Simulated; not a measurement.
**ZnNi: response to strain**

Aim: deform ZnNi (z strained by -4 % at fixed volume) and compute stress, forces and field gradients with LAPW, PAW and all-electron datasets made for the crystal.

Computed with an electronic-structure code (DFT r²SCAN, scalar-relativistic, unless a step's input says otherwise).

**1. Starting point**

It takes space group P4/mmm (No. 123, tetragonal). Conventional cell: a = 2.697 Å, b = 2.697 Å, c = 3.182 Å, α = 90.00°, β = 90.00°, γ = 90.00°. Zn (site symmetry 4/mmm) has 8 Ni at 2.48 Å and 4 Zn at 2.70 Å as nearest neighbours. Ni (site symmetry 4/mmm) is surrounded by 8 Zn at 2.48 Å and 4 Ni at 2.70 Å.

Coordinates:

```cif
data_structure
_symmetry_space_group_name_H-M 'P 1'
_symmetry_Int_Tables_number 1
_cell_length_a 2.6966
_cell_length_b 2.6966
_cell_length_c 3.1820
_cell_angle_alpha 90.000
_cell_angle_beta 90.000
_cell_angle_gamma 90.000
_cell_volume 23.14
loop_
_atom_site_label
_atom_site_type_symbol
_atom_site_fract_x
_atom_site_fract_y
_atom_site_fract_z
_atom_site_occupancy
Zn1 Zn 0.50000 0.50000 0.50000 1
Ni1 Ni 0.00000 0.00000 0.00000 1
```

Atoms are numbered in the order of the input: Zn1, Ni2.

**2. After the deformation**

Space group P4/mmm before, P4/mmm after.

**3. All-electron LAPW**

input.yaml reads:

```yaml
crystal:
  lattice:
    - [2.7521804379, 0.0, 0.0]
    - [0.0, 2.7521804379, 0.0]
    - [0.0, 0.0, 3.0546752448]
  atoms:
    - { symbol: Zn, position: [0.5, 0.5, 0.5] }
    - { symbol: Ni, position: [0.0, 0.0, 0.0] }
kpoints:
  mp_grid: { grid: [12, 12, 10] }
scf:
  occupations: { method: fermi_dirac, width: 0.03 }
hamiltonian:
  xc: r2scan
  pseudopotentials: { kind: all_electron, lapw: { basis_error: 0.001 } }
output:
  forces: true
  stress: true
  eigenvalues: true
```

Standard output, cut to the lines that bear on the results:

```text
LAPW: plane waves up to 9.104 Å⁻¹, error target 1.0e-3 eV per atom; small_component_spin mean_spin; Ni in spheres of 1.235 Å, 18 of its electrons in bands, Dirac shells []; Zn in spheres of 1.239 Å, 20 of its electrons in bands, Dirac shells []
[...]
Pseudopotentials: kind: all_electron
Pseudopotential: Zn, LAPW, valence charge 20, Koelling and Harmon's equation, gaussian nucleus
Pseudopotential: Ni, LAPW, valence charge 18, Koelling and Harmon's equation, gaussian nucleus
Functional definition: r2SCAN
[...]
Crystal: 2 atoms, lattice volume = 23.138 Å³
Basis set: ecut = 315.76464147953783 eV, 277 PW (Γ), exchange–correlation at level 3
Bands: 23, of which v1, the nominal top of the filled ones, is band 19 counted from 1 (18 counted from 0)
Symmetry: 16 space group operations
Space group: P4/mmm (ITA 123), of the structure as read, at distance tolerance 2.8e-5 Å
k-points: 168 of 1440
[...]
SCF iter   1: F=—  HF=-90272.867331 eV  |F-HF|=—  |Δ(HF+E_count)|=         —  Δρ=7.85e-2  dr2=2.24e0  dr2_τ=7.23e0  ethr=5.91e-3  ⟨swp⟩=2.0  Hψ=24638  notcnv=0
[...]
the basis was enlarged: its passes take 1.6 MiB over the memory plan, 1 of 1 planned eigensolver slots
[...]
SCF iter   9: F=-90271.426306 eV  HF=-90271.426306 eV  |F-HF|=5.44e-9  |Δ(HF+E_count)|=   5.34e-7  Δρ=9.79e-6  dr2=1.69e-8  dr2_τ=6.34e-9  ethr=6.44e-10  ⟨swp⟩=3.0  Hψ=12225  notcnv=0
[...]
SCF converged after 9 iterations
Free energy (F): -90271.426306 eV
[...]
E sigma→0 (E₀):  -90271.424689 eV
Entropy (-TS):   -0.003236 eV (-1.618 meV/atom)
Fermi energy:    17.670095 eV
[...]
--- Forces (eV/Å), atoms counted from 1 ---
  atom   1  Zn    -0.00000000     0.00000000     0.00000000
  atom   2  Ni    -0.00000000     0.00000000     0.00000000
[...]
--- Stress (GPa, compression-positive) ---
       -0.889811       0.000000       0.000000
        0.000000      -0.889811       0.000000
        0.000000       0.000000       1.189158
  P = ⅓ Tr σ = -0.1968 GPa (-1.968 kbar)
--- Band table (eV; the first three rows and the last of 168) ---
  k-point 0: bands = ["-112.6593", "-89.0187", "-65.1837", "-65.1837", "-65.1752", "-47.9381", "-47.9381", "-47.9232", "6.7680", "9.5571", "9.6078", "10.4782", "10.4782", "10.6076", "15.1671", "15.3163", "16.5674", "16.5674", "16.6554", "22.8270", "26.8304", "26.8304", "29.0618"]
[...]
```

Run time: 26 s. Hardware: 1 thread, shared host.

Result: pressure -0.20 GPa; no gap.

**4. Frozen-core PAW**

input.yaml: that of step 3 with these lines changed.

```diff
@@ -14,3 +14,3 @@
   xc: r2scan
-  pseudopotentials: { kind: all_electron, lapw: { basis_error: 0.001 } }
+  pseudopotentials: { kind: paw }
 output:
@@ -19 +19,2 @@
   eigenvalues: true
+  efg: { contact_densities: true }
```

Standard output, cut to the lines that bear on the results:

```text
[...]
Pseudopotentials: kind: paw
Pseudopotential: Zn, paw, valence charge 12, recommended cutoff 500 eV (meta_gga)
Pseudopotential: Ni, paw, valence charge 18, recommended cutoff 500 eV (meta_gga)
[... 1 set-up line as earlier in the session ...]
[...]
Crystal: 2 atoms, lattice volume = 23.138 Å³
Basis set: ecut = 500 eV, 571 PW (Γ), exchange–correlation on 96×96×96 points (64 copies of the dense FFT grid, shifted against one another)
Bands: 19, of which v1, the nominal top of the filled ones, is band 15 counted from 1 (14 counted from 0)
[... 2 set-up lines as earlier in the session ...]
k-points: 168 of 1440
[...]
SCF iter   1: F=—  HF=-9171.403911 eV  |F-HF|=—  |Δ(HF+E_count)|=         —  Δρ=2.40e-2  dr2=6.78e-2  dr2_τ=4.33e-2  ethr=1.77e-3  ⟨swp⟩=5.8  Hψ=15795  notcnv=0
[...]
  atom   1  Zn     0.00000000     0.00000000     0.00000000
  atom   2  Ni    -0.00000000     0.00000000     0.00000000
[...]
--- Stress (GPa, compression-positive) ---
       -0.821284       0.000000       0.000000
        0.000000      -0.821284       0.000000
        0.000000       0.000000       1.232589
  P = ⅓ Tr σ = -0.1367 GPa (-1.367 kbar)
--- PAW observables at the nuclei: V_zz in 10²¹ V/m², potentials from the cell's mean, atoms counted from 1 ---
  atom   1  Zn V_zz =    -0.787735   η = 0.0000   by run symmetry: allowed
            electrostatic potential = -3951.516744 V   contact ρ = 166463.298328 e/Å³
  atom   2  Ni V_zz =    +0.191201   η = 0.0000   by run symmetry: allowed
            electrostatic potential = -3575.782742 V   contact ρ = 130274.529929 e/Å³
--- Band table (eV; the first three rows and the last of 168) ---
  k-point 0: bands = ["-90.9263", "-49.8561", "-49.8561", "-49.8395", "4.8443", "7.6163", "7.6689", "8.5349", "8.5349", "8.6633", "13.2367", "13.3876", "14.6394", "14.6394", "14.7266", "20.9045", "24.9030", "24.9030", "27.1406"]
[...]
```

Run time: 9.5 s. Hardware: 1 thread, shared host.

This run gives: pressure -0.14 GPa; no gap; Vzz Zn1 -0.79 (η = 0.00), Ni2 0.19 (η = 0.00) (10²¹ V/m²).

**5. Datasets made for this crystal**

input.yaml: that of step 4 with these lines changed.

```diff
@@ -14,3 +14,3 @@
   xc: r2scan
-  pseudopotentials: { kind: paw }
+  pseudopotentials: { kind: all_electron, datasets: crystal }
 output:
```

Standard output, cut to the lines that bear on the results:

```text
[...]
[... 1 set-up line as earlier in the session ...]
Pseudopotential: Zn, paw, valence charge 12, recommended cutoff 320 eV (normal), Koelling and Harmon's equation, gaussian nucleus
Pseudopotential: Ni, paw, valence charge 18, recommended cutoff 320 eV (normal), Koelling and Harmon's equation, gaussian nucleus
[... 1 set-up line as earlier in the session ...]
[...]
Crystal: 2 atoms, lattice volume = 23.138 Å³
Basis set: ecut = 320 eV, 281 PW (Γ), exchange–correlation on 72×72×72 points (27 copies of the dense FFT grid, shifted against one another)
Bands: 19, of which v1, the nominal top of the filled ones, is band 15 counted from 1 (14 counted from 0)
[... 2 set-up lines as earlier in the session ...]
k-points: 168 of 1440
[...]
  atom   1  Zn     0.00000000     0.00000000     0.00000000
  atom   2  Ni    -0.00000000     0.00000000     0.00000000
[...]
--- Stress (GPa, compression-positive) ---
       -0.891101       0.000000       0.000000
        0.000000      -0.891101       0.000000
        0.000000       0.000000       1.196530
  P = ⅓ Tr σ = -0.1952 GPa (-1.952 kbar)
--- PAW observables at the nuclei: V_zz in 10²¹ V/m², potentials from the cell's mean, atoms counted from 1 ---
  atom   1  Zn V_zz =    -0.802772   η = 0.0000   by run symmetry: allowed
            electrostatic potential = -3951.402544 V   contact ρ = 166433.209057 e/Å³
  atom   2  Ni V_zz =    +0.153967   η = 0.0000   by run symmetry: allowed
            electrostatic potential = -3575.974026 V   contact ρ = 130272.031470 e/Å³
--- Band table (eV; the first three rows and the last of 168) ---
  k-point 0: bands = ["-89.0187", "-47.9382", "-47.9382", "-47.9233", "6.7676", "9.5575", "9.6080", "10.4787", "10.4787", "10.6082", "15.1671", "15.3161", "16.5674", "16.5674", "16.6553", "22.8272", "26.8306"]
[...]
```

Wall time 30 s (1 thread, shared host).

This run gives: pressure -0.20 GPa; no gap; Vzz Zn1 -0.80 (η = 0.00), Ni2 0.15 (η = 0.00) (10²¹ V/m²).

**6. Stress and forces compared**

Stress (GPa, compression positive):

```tsv
method	xx	yy	zz	yz	xz	xy
LAPW	-0.89	-0.89	1.19	0.00	0.00	0.00
PAW	-0.82	-0.82	1.23	0.00	0.00	0.00
crystal datasets	-0.89	-0.89	1.20	0.00	0.00	0.00
```

```
          method  pressure (GPa)  Vzz Zn1 (10²¹ V/m²)  Vzz Ni2 (10²¹ V/m²)  SCF cycles, all passes   time
            LAPW           -0.20                    –                    –                       9   26 s
             PAW           -0.14                -0.79                 0.19                       8  9.5 s
crystal datasets           -0.20                -0.80                 0.15                      11   30 s
```

**7. Results**

| quantity | value |
| --- | --- |
| pressure | LAPW -0.20, PAW -0.14, crystal datasets -0.20 GPa |
| largest shear or deviatoric stress (LAPW) | 1.39 GPa |

What this shows: The largest part of the stress beyond the pressure is 1.39 GPa in size, in the zz component; the atoms are carried along and not relaxed. No run of the undeformed cell stands beside it, so the pressure holds what the given cell had before the change. PAW: stress within 0.07 GPa of LAPW. Crystal datasets: stress within 0.01 GPa of LAPW. Spin polarisation is left out here, though a magnetic state may lie well lower.
